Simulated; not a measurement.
**BaSnS3: Sn-119 Mössbauer parameters**

Cell: a Materials Project structure (computed, not necessarily an observed phase).

```cif
data_BaSnS3
_symmetry_space_group_name_H-M 'Pnma'
_symmetry_Int_Tables_number 62
_cell_length_a 8.6085
_cell_length_b 3.9602
_cell_length_c 14.6978
_cell_angle_alpha 90.000
_cell_angle_beta 90.000
_cell_angle_gamma 90.000
loop_
_atom_site_label
_atom_site_type_symbol
_atom_site_symmetry_multiplicity
_atom_site_Wyckoff_symbol
_atom_site_fract_x
_atom_site_fract_y
_atom_site_fract_z
Ba Ba 4 c 0.0765 0.7500 0.1739
Sn Sn 4 c 0.1672 0.2500 0.4436
S9 S 4 c 0.1633 0.2500 0.0023
S11 S 4 c 0.5275 0.2500 0.9002
S14 S 4 c 0.7874 0.2500 0.2079
```

One atom of each set is listed.

Method: Kohn–Sham DFT, r2SCAN, plane waves and PAW, scalar-relativistic, 500 eV cutoff, Γ-centred 4×7×2 k-points, Fermi–Dirac smearing 0.02 eV.

Isomer shifts (against SnO₂) follow from the electron density at the nucleus, δ = α(ρ − ρ₀), with α = 0.093 mm s⁻¹ a₀³ and ρ₀ = 183072.84 a₀⁻³ from a line fitted to 8 measured compounds at this level of theory (rms miss 0.14 mm/s). ΔE_Q = ½eQV_zz(1 + η²/3)^½ with Q = -0.132 b for the 23.9 keV state.

Task: Where do the absorption lines lie?

Result: Sn (4 atoms a cell): δ = 1.14, |ΔE_Q| = 0.77 mm/s, a doublet at 0.76 and 1.53 mm/s.

Without spin–orbit coupling (the program notes it for Sn) the gradients can shift by some per cent, and by up to a factor of two, as the program warns. With these PAW files V_zz is typically within 2 to 3 % of all-electron values, but misses above 10 % occur on Sn.

The run took 4.2 min of wall time (4.2 min of CPU time) and 2.1 GiB at its peak, on 1 thread of Arm Neoverse V1 (aarch64; 8 cores open to the job, memory cap 2.5 GiB, no GPU), a shared host with a load of 0.3 a core.
